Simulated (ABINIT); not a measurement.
Crystal: TiAs.

```
As Ti
1.0
     3.68019    0.00000    0.00000
    -1.84009    3.18714    0.00000
     0.00000    0.00000    6.02367
As Ti
2 2
Direct
  0.33333 0.66667 0.25000
  0.66667 0.33333 0.75000
  0.00000 0.00000 0.00000
  0.00000 0.00000 0.50000
```

The cell is a database's computed one.

Base run:

```yaml
Program: ABINIT 10.8.3 (patched build)
Functional: PBEsol
Potentials_or_basis: PseudoDojo NC SR PBEsol v0.4.1 standard
Cutoff: 1034 eV
k_mesh: 6 × 6 × 4
Occupations: fermi-dirac, width 0.05 eV
Spin: no spin polarisation
```

Its results: band gap on the k mesh none (metal or under the smearing width); pressure -4.8 GPa.

Q: The run is repeated on the same cell with these changes: functional from PBEsol to LDA; potentials or basis from PseudoDojo NC SR PBEsol v0.4.1 standard to PseudoDojo NC SR LDA v0.4.1 standard; cutoff from 1034 eV to 1088 eV. What comes out?

A: Band gap on the k mesh none (metal or under the smearing width); pressure -7.0 GPa.

Wall-clock times with 4 atoms in the input: PBEsol single point, 1.7 min on 4 MPI ranks of Arm Neoverse V2; LDA single point, 5.5 min on one thread of Arm Neoverse V1. Launch command of the longer: `abinit run.abi > log 2>&1`. Each time covers all that its run computed. The hosts were shared with other jobs.
